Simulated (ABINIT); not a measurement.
# TaN (Fm-3m) in ABINIT: a series of runs

The runs below take TaN through single point, with BLYP, AM05.

All numbers are computed with ABINIT 10.8.3 (patched build); they aren't measurements. Logs are shortened: lines on timing, memory, paths and dates and some standing lists are left out, and cuts for length are marked. The log counts tension as positive stress, the text compression.

### 1 The crystal as given

It takes space group Fm-3m (No. 225, cubic). Conventional cell: a = 4.423 Å, b = 4.423 Å, c = 4.423 Å, α = 90.00°, β = 90.00°, γ = 90.00°. Ta (site symmetry m-3m) is surrounded by 6 N at 2.21 Å. Around N (site symmetry m-3m) lie 6 Ta at 2.21 Å.

The cell comes from a database or a generator and needn't be the stable form of this composition.

### 2 Single point, BLYP

Contents of run.abi:

```
# Pseudopotentials
pp_dirpath "./"
pseudos "Ta.GGA_PBE-JTH.xml, N.GGA_PBE-JTH.xml"

# Structure
acell 5.9097083415 5.9097083415 5.9097083415
rprim
     0.0000000000     0.7071067812     0.7071067812
     0.7071067812     0.0000000000     0.7071067812
     0.7071067812     0.7071067812     0.0000000000
ntypat 2
znucl 73 7
natom 2
typat 1 2
xred
     0.5000000000     0.5000000000     0.5000000000
     0.0000000000     0.0000000000     0.0000000000

# Plane-wave basis
ecut 31.0
pawecutdg 53.0
pawxcdev 0

# k points
kptopt 1
ngkpt 10 10 10
nshiftk 1
shiftk 0.0 0.0 0.0

# Exchange and correlation
ixc -106131

# Bands and occupations
nband 13
occopt 3
tsmear 0.00183747

# SCF cycle
nstep 100
tolvrs 1.0e-9

# Output
iomode 3
prtwf 0
prtden 0
prteig 0
prtebands 0
enunit 1
```

Potentials or basis: JTH PAW PBE v2.0.

Command:

```bash
$ abinit run.abi > log 2>&1
```

run.abo:

```text
.Version 10.8.3 of ABINIT
 Symmetries : space group Fm -3 m (#225); Bravais cF (face-center cubic)
================================================================================
 Values of the parameters that define the memory need of the present run
     intxc =       0    ionmov =       0      iscf =      17    lmnmax =      18
     lnmax =       6     mgfft =      30  mpssoang =       3    mqgrid =    3001
     natom =       2  nloc_mem =       2    nspden =       1   nspinor =       1
    nsppol =       1      nsym =      48    n1xccc =       1    ntypat =       2
    occopt =       3   xclevel =       2
       mpw =        1224          nfft =       27000          nkpt =          47
 PAW method is used; the additional fine FFT grid is defined by:
   mgfftf=        40    nfftf =     64000
================================================================================
================================================================================

--------------------------------------------------------------------------------
------------- Echo of variables that govern the present computation ------------
--------------------------------------------------------------------------------
 -outvars: echo values of preprocessed input variables --------
            acell      5.9097083415E+00  5.9097083415E+00  5.9097083415E+00 Bohr
              amu      1.80947900E+02  1.40067400E+01
             ecut      3.10000000E+01 Hartree
           enunit           1
              ixc     -106131
         kptrlatt       10    0    0      0   10    0      0    0   10
          kptrlen      5.90970834E+01
            natom           2
            nband          13
            ngfft          30      30      30
          ngfftdg          40      40      40
             nkpt          47
            nstep         100
             nsym          48
           ntypat           2
           occopt           3
        pawecutdg      5.30000000E+01 Hartree
         pawxcdev           0
           prtden           0
        prtebands           0
           prteig           0
            prtwf           0
            rprim      0.0000000000E+00  7.0710678120E-01  7.0710678120E-01
                       7.0710678120E-01  0.0000000000E+00  7.0710678120E-01
                       7.0710678120E-01  7.0710678120E-01  0.0000000000E+00
          spgroup         225
           tolvrs      1.00000000E-09
           tsmear      1.83747000E-03 Hartree
            typat      1  2
           useylm           1
           xangst      2.2113229986E+00  2.2113229986E+00  2.2113229986E+00
                       0.0000000000E+00  0.0000000000E+00  0.0000000000E+00
            xcart      4.1787948432E+00  4.1787948432E+00  4.1787948432E+00
                       0.0000000000E+00  0.0000000000E+00  0.0000000000E+00
             xred      5.0000000000E-01  5.0000000000E-01  5.0000000000E-01
                       0.0000000000E+00  0.0000000000E+00  0.0000000000E+00
            znucl       73.00000    7.00000

================================================================================

 chkinp: Checking input parameters for consistency.
[... 130 lines left out ...]
    1       0.000000000000      0.000000000000      0.000000000000
    2       0.000000000000      0.000000000000      0.000000000000

 cartesian coordinates (angstrom) at end:
    1      2.21132299855433     2.21132299855433     2.21132299855433
    2      0.00000000000000     0.00000000000000     0.00000000000000

 cartesian forces (hartree/bohr) at end:
    1     -0.00000000000000    -0.00000000000000    -0.00000000000000
    2     -0.00000000000000    -0.00000000000000    -0.00000000000000
 frms,max,avg= 0.0000000E+00 0.0000000E+00   0.000E+00  0.000E+00  0.000E+00 h/b

 cartesian forces (eV/Angstrom) at end:
    1     -0.00000000000000    -0.00000000000000    -0.00000000000000
    2     -0.00000000000000    -0.00000000000000    -0.00000000000000
 frms,max,avg= 0.0000000E+00 0.0000000E+00   0.000E+00  0.000E+00  0.000E+00 e/A
 length scales=  5.909708341500  5.909708341500  5.909708341500 bohr
              =  3.127282975284  3.127282975284  3.127282975284 angstroms
 Fermi (or HOMO) energy (eV) =   6.62037   Average Vxc (eV)= -12.59507
 Eigenvalues (   eV  ) for nkpt=  47  k points:
 kpt#   1, nband= 13, wtk=  0.00100, kpt=  0.0000  0.0000  0.0000 (reduced coord)
 -63.11215  -29.32890  -29.32890  -29.32890  -12.00941    2.80693    2.80693    2.80693
   4.55181    4.55181    4.55181    6.64307    6.64307
 prteigrs : prtvol=0 or 1, do not print more k-points.

--- !EnergyTerms
iteration_state     : {dtset: 1, }
comment             : Components of total free energy in Hartree
kinetic             :  1.21651599896870E+01
hartree             :  8.22019322575273E+00
xc                  : -1.08141381715535E+01
Ewald energy        : -6.16881514947373E+01
psp_core            :  9.86716772711602E+00
local_psp           : -1.15999256942571E+01
PAW spherical_terms : -1.51312926634221E+01
internal            : -6.89809870814143E+01
'-kT*entropy'       : -2.43843101946749E-04
total_energy        : -6.89812309245162E+01
total_energy_eV     : -1.87707491841022E+03
...

--- !EnergyTermsDC
iteration_state     : {dtset: 1, }
comment             : '"Double-counting" decomposition of free energy'
band_energy         : -1.16270409860029E+01
Ewald energy        : -6.16881514947373E+01
psp_core            :  9.86716772711602E+00
xc_dc               : -1.19100251975761E+01
PAW spherical_terms :  6.37706426178900E+00
internal            : -6.89809856894114E+01
'-kT*entropy'       : -2.43843101946749E-04
total_energy_dc     : -6.89812295325133E+01
total_energy_dc_eV  : -1.87707488053189E+03
...

--- !EnergyTermsWithPAWCore
iteration_state     : {dtset: 1, }
comment             : 'Components of total free energy, including PAW core contributions'
Total energy        : -1.56606471490953E+04
Total energy DC     : -1.56606471477033E+04
Total energy (eV)   : -4.26147918436054E+05
Total energy DC (eV): -4.26147918398176E+05
...

 Cartesian components of stress tensor (hartree/bohr^3)
  sigma(1 1)= -3.38682005E-04  sigma(3 2)=  0.00000000E+00
  sigma(2 2)= -3.38682005E-04  sigma(3 1)=  0.00000000E+00
  sigma(3 3)= -3.38682005E-04  sigma(2 1)=  0.00000000E+00

-Cartesian components of stress tensor (GPa)         [Pressure=  9.9644E+00 GPa]
- sigma(1 1)= -9.96436861E+00  sigma(3 2)=  0.00000000E+00
- sigma(2 2)= -9.96436861E+00  sigma(3 1)=  0.00000000E+00
- sigma(3 3)= -9.96436861E+00  sigma(2 1)=  0.00000000E+00

== END DATASET(S) ==============================================================
================================================================================

 -outvars: echo values of variables after computation  --------
            acell      5.9097083415E+00  5.9097083415E+00  5.9097083415E+00 Bohr
           etotal     -6.8981229533E+01
            fcart     -0.0000000000E+00 -0.0000000000E+00 -0.0000000000E+00
                      -0.0000000000E+00 -0.0000000000E+00 -0.0000000000E+00
            rprim      0.0000000000E+00  7.0710678120E-01  7.0710678120E-01
                       7.0710678120E-01  0.0000000000E+00  7.0710678120E-01
                       7.0710678120E-01  7.0710678120E-01  0.0000000000E+00
           strten     -3.3868200520E-04 -3.3868200520E-04 -3.3868200520E-04
                       0.0000000000E+00  0.0000000000E+00  0.0000000000E+00
           xangst      2.2113229986E+00  2.2113229986E+00  2.2113229986E+00
                       0.0000000000E+00  0.0000000000E+00  0.0000000000E+00
             xred      5.0000000000E-01  5.0000000000E-01  5.0000000000E-01
                       0.0000000000E+00  0.0000000000E+00  0.0000000000E+00
 Calculation completed.
```

Run time: 38 s. Hardware: 1 thread of Arm Neoverse V2, shared host; peak memory 0.12 GiB.

Results:

- Free energy: -1877.0749 eV
- Pressure: 10.0 GPa
- Band gap on the k mesh: none (metal or under the smearing width)
- Valence electrons inside the program's atomic spheres: Ta 10.73; N 2.58

Levels at points of the mesh, in eV from the Fermi level:
```tsv
k point	band 7	band 8	band 9	band 10	band 11	band 12
(0.00, 0.00, 0.00)	-3.81	-3.81	-2.07	-2.07	-2.07	0.02
(0.50, 0.00, 0.00)	-7.46	-7.46	1.73	1.73	1.86	4.14
(0.50, 0.50, 0.00)	-5.24	-4.60	-4.60	1.97	3.28	3.28
```

Caveat: the PAW data sets were made with another functional, which shifts forces and pressure a little. The run has no spin-orbit coupling, so splittings on Ta are missing.

### 3 Single point, AM05

run.abi, as its differences from that of step 2:

```diff
@@ -30,3 +30,3 @@
 # Exchange and correlation
-ixc -106131
+ixc -120135
```

Potentials or basis: JTH PAW PBE v2.0.

Command:

```bash
$ abinit run.abi > log 2>&1
```

run.abo:

```text
.Version 10.8.3 of ABINIT
 Symmetries : space group Fm -3 m (#225); Bravais cF (face-center cubic)
================================================================================
 Values of the parameters that define the memory need of the present run
     intxc =       0    ionmov =       0      iscf =      17    lmnmax =      18
     lnmax =       6     mgfft =      30  mpssoang =       3    mqgrid =    3001
     natom =       2  nloc_mem =       2    nspden =       1   nspinor =       1
    nsppol =       1      nsym =      48    n1xccc =       1    ntypat =       2
    occopt =       3   xclevel =       2
       mpw =        1224          nfft =       27000          nkpt =          47
 PAW method is used; the additional fine FFT grid is defined by:
   mgfftf=        40    nfftf =     64000
================================================================================
================================================================================

--------------------------------------------------------------------------------
[... 242 lines left out ...]
- sigma(2 2)=  1.23373748E+01  sigma(3 1)=  0.00000000E+00
- sigma(3 3)=  1.23373748E+01  sigma(2 1)=  0.00000000E+00

== END DATASET(S) ==============================================================
================================================================================

 -outvars: echo values of variables after computation  --------
            acell      5.9097083415E+00  5.9097083415E+00  5.9097083415E+00 Bohr
           etotal     -6.9078426107E+01
            fcart     -0.0000000000E+00 -0.0000000000E+00 -0.0000000000E+00
                      -0.0000000000E+00 -0.0000000000E+00 -0.0000000000E+00
            rprim      0.0000000000E+00  7.0710678120E-01  7.0710678120E-01
                       7.0710678120E-01  0.0000000000E+00  7.0710678120E-01
                       7.0710678120E-01  7.0710678120E-01  0.0000000000E+00
           strten      4.1933884469E-04  4.1933884469E-04  4.1933884469E-04
                       0.0000000000E+00  0.0000000000E+00  0.0000000000E+00
           xangst      2.2113229986E+00  2.2113229986E+00  2.2113229986E+00
                       0.0000000000E+00  0.0000000000E+00  0.0000000000E+00
             xred      5.0000000000E-01  5.0000000000E-01  5.0000000000E-01
                       0.0000000000E+00  0.0000000000E+00  0.0000000000E+00
 Calculation completed.
```

Wall time 35 s (1 thread of Arm Neoverse V2, shared host); peak memory 0.12 GiB.

Results:

| Quantity | Value |
| --- | --- |
| Free energy | -1879.7197 eV |
| Pressure | -12.3 GPa |
| Band gap on the k mesh | none (metal or under the smearing width) |
| Valence electrons inside the program's atomic spheres | Ta 10.71; N 2.52 |

Caveat: the PAW data sets were made with another functional, which shifts forces and pressure a little.
